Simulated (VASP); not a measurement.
## AgO: electric field gradients with RPBE

Crystal: AgO.

```
Ag O
1.0
     0.00000    2.40800    2.40800
     2.40800    0.00000    2.40800
     2.40800    2.40800    0.00000
Ag O
1 1
Direct
  0.00000 0.00000 0.00000
  0.75000 0.75000 0.75000
```

```
Program                : VASP 6.6.1
Task                   : electric field gradients
Functional             : RPBE
Potentials or basis    : VASP PAW PBE potentials, release 64 (Ag, O_h)
Cutoff                 : 900 eV
k mesh                 : 10 × 10 × 10
Occupations            : fermi-dirac, width 0.05 eV
Spin                   : no spin polarisation
Further INCAR settings : ALGO = Fast; EDIFF = 1e-08
```

- Pressure: 22.2 GPa
- Band gap on the k mesh: none (metal or under the smearing width)

Levels at points of the mesh, in eV from the Fermi level:
```tsv
k point	band 6	band 7	band 8	band 9	band 10	band 11	band 12
(0.00, 0.00, 0.00)	-3.29	0.41	0.90	0.90	0.90	14.33	14.33
(0.50, 0.00, 0.00)	-3.09	-2.86	-0.05	-0.05	5.71	7.14	14.21
(0.50, 0.50, 0.00)	-2.93	-1.88	-1.44	-1.44	6.23	9.32	11.90
```

Electric field gradients, principal values (V/Å²):
```
atom    Vxx    Vyy     Vzz
1 Ag  0.000  0.000   0.000
 2 O  0.003  0.003  -0.005
```

Run time: 42 s on 1 thread of Intel(R) Xeon(R) Platinum 8559C (Emerald Rapids), with other jobs on the host, peak memory 0.23 GiB.

Caveat: the cutoff is under 1.25 times the usual one of these potentials, so pressure, stress and relaxed cells hold a basis-set (Pulay) error; so large a pressure means that the cell lies far from this level's equilibrium, or that cutoff or potentials fall short; the potentials were made for another functional, which shifts forces and pressure; an odd number of electrons without spin polarisation forces a metal; a magnetic or distorted state may lie lower.
